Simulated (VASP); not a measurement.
# GW0, energies updated in G on PBE, bands on a path: assorted systems

PBE, GW bands on a path, VASP 6.6.1. GW scheme: evGW0; Iterations: 3; Empty bands, in units of the plane waves under the response cutoff: 1; Frequency points: 96. Cutoff, mesh and other numerical settings are chosen for each system.

| System | Space group | k mesh | Response cutoff (eV) | Quasiparticle gap on the path (eV) | Starting gap on the path (eV) | Direct quasiparticle gap on the path (eV) | Direct starting gap on the path (eV) |
|---|---|---|---|---|---|---|---|
| CdF₂ | Fm-3m | 6 × 6 × 6 | 160 | 5.90 | 3.08 | 6.80 | 3.57 |
| Si | Fd-3m | 6 × 6 × 6 | 160 | 1.19 | 0.59 | 3.29 | 2.56 |
| SiC | P6_3mc | 6 × 6 × 4 | 160 | 3.23 | 2.32 | 5.25 | 4.07 |
| GaP | F-43m | 6 × 6 × 6 | 160 | 2.28 | 1.59 | 2.85 | 1.82 |
| InP | F-43m | 4 × 4 × 4 | 160 | 1.34 | 0.69 | 1.34 | 0.69 |
| BaS | Fm-3m | 4 × 4 × 4 | 130 | ? | ? | ? | ? |
| NaCl | Fm-3m | 6 × 6 × 6 | 160 | 8.55 | 5.22 | 8.55 | 5.22 |
| BAs | F-43m | 6 × 6 × 6 | 160 | 1.79 | 1.17 | 4.20 | 3.27 |
| CaSe | Fm-3m | 4 × 4 × 4 | 160 | 3.98 | 2.02 | 4.93 | 2.96 |

What does the same calculation give for BaS?

## Answer

Quasiparticle gap on the path (eV): 3.69; Starting gap on the path (eV): 2.20; Direct quasiparticle gap on the path (eV): 3.83; Direct starting gap on the path (eV): 2.31.

Limits: noted for CdF₂, BaS, NaCl, CaSe: the gap still moves in the last iteration; spin-orbit coupling is left out, which matters most with heavy elements; with meshes this small the screening of crystals with small gaps comes out far too strong, so their corrections aren't converged.

## Input for InP (F-43m)

INCAR.step1:
```
PREC = Accurate
ENCUT = 350
ISMEAR = 0
SIGMA = 0.05
LASPH = T
LREAL = F
GGA = PE
ALGO = Normal
EDIFF = 1E-8
NELM = 150
LWAVE = T
LCHARG = F
KPAR = 4
```

INCAR.step2, as INCAR.step1 but for:
```
- ALGO = Normal
- NELM = 150
+ ALGO = Exact
+ NELM = 1
+ ISTART = 1
+ NBANDS = 240
+ LOPTICS = T
```

INCAR.step3:
```
PREC = Accurate
ENCUT = 350
ISMEAR = 0
SIGMA = 0.05
LASPH = T
LREAL = F
GGA = PE
ALGO = EVGW0
NBANDS = 240
NBANDSGW = 17
ENCUTGW = 160
NOMEGA = 96
PRECFOCK = Fast
ISTART = 1
LWAVE = F
LCHARG = F
NELMGW = 3
OMEGAMAX = 20
KPAR = 4
```

KPOINTS:
```
k-points
0
Gamma
  4 4 4
```

KPOINTS_OPT:
```
path GXWKGLUWLK,UX
12
line-mode
reciprocal
 0.0000000000  0.0000000000  0.0000000000  G
 0.5000000000  0.0000000000  0.5000000000  X

 0.5000000000  0.0000000000  0.5000000000  X
 0.5000000000  0.2500000000  0.7500000000  W

 0.5000000000  0.2500000000  0.7500000000  W
 0.3750000000  0.3750000000  0.7500000000  K

 0.3750000000  0.3750000000  0.7500000000  K
[... 10 lines left out ...]

 0.5000000000  0.2500000000  0.7500000000  W
 0.5000000000  0.5000000000  0.5000000000  L

 0.5000000000  0.5000000000  0.5000000000  L
 0.3750000000  0.3750000000  0.7500000000  K

 0.6250000000  0.2500000000  0.6250000000  U
 0.5000000000  0.0000000000  0.5000000000  X
```

POSCAR:
```
InP
1.0
    0.0000000000      2.9305000000      2.9305000000
    2.9305000000      0.0000000000      2.9305000000
    2.9305000000      2.9305000000      0.0000000000
In P
1 1
Direct
    0.0000000000      0.0000000000      0.0000000000
    0.7500000000      0.7500000000      0.7500000000
```

Commands (each step's output is kept before the next begins):
```
cat potpaw_PBE.64/In_d_GW/POTCAR potpaw_PBE.64/P_GW/POTCAR > POTCAR
cp INCAR.step1 INCAR
mpirun -np 4 vasp_std > vasp.out
rm KPOINTS_OPT
cp INCAR.step2 INCAR
mpirun -np 4 vasp_std > vasp.out
cp INCAR.step3 INCAR
mpirun -np 4 vasp_std > vasp.out
```

Cost: 9 timed runs behind this (inputs of 2 to 4 atoms) needed 2.4 to 34 min of wall time each (median 8.5 min), on 4 MPI ranks of various AMD EPYC and Intel Xeon processors. The hosts were shared with other jobs.
